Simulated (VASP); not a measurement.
Runs of VASP 6.6.1 on TiOs. The structure is cubic, space group Pm-3m (No. 221). Conventional cell: a = 3.080 Å, b = 3.080 Å, c = 3.080 Å, α = 90.00°, β = 90.00°, γ = 90.00°. Os (site symmetry m-3m) is surrounded by 8 Ti at 2.67 Å. Ti (site symmetry m-3m) is surrounded by 8 Os at 2.67 Å. 

| task | potentials or basis | other keys | gap on the mesh (eV) | pressure (GPa) | relaxed volume (Å³/atom) |
| --- | --- | --- | --- | --- | --- |
| relaxation of the volume alone | VASP PAW PBE potentials, release 64 (Os, Ti_sv) | EDIFF = 1e-08; ISIF = 7 | none | 0.0 | 14.82 |
| relaxation of cell and atoms | VASP PAW PBE potentials, release 54 (Os, Ti) | - | none | 0.0 | 14.72 |
| relaxation of cell and atoms | VASP PAW PBE potentials, release 54 (Os, Ti_sv) | - | none | 0.1 | 14.80 |
| relaxation of cell and atoms | VASP PAW PBE potentials, release 64 (Os_sv_GW, Ti_sv_GW) | - | none | 0.2 | (a) |
| relaxation of cell and atoms | VASP PAW PBE potentials, release 64 (Os, Ti) | - | none | 0.0 | 14.72 |

Alike in all rows: level PBE; no spin polarisation; cell relaxed; k mesh 9 × 9 × 9; cutoff (eV) 600; smearing fermi-dirac 0.05 eV.

Problem. Fill in the values left out.

Solution. (a) 14.75.

A k mesh can miss the band edges, and the runs leave out spin-orbit coupling on Os.

A gap of «none» marks a metal or a gap under the smearing width.

The runs don't all hold the same shells in valence.

Time and hardware: 5 timed runs behind this (PBE cell relaxation; inputs of 2 atoms) took 43 s to 4.4 min of wall time each (median 93 s), on one MPI rank of AMD EPYC 7R13 (Zen 3). Launch command: `mpirun -np 1 vasp_std > vasp.out`. The hosts were shared, so the times are rough.
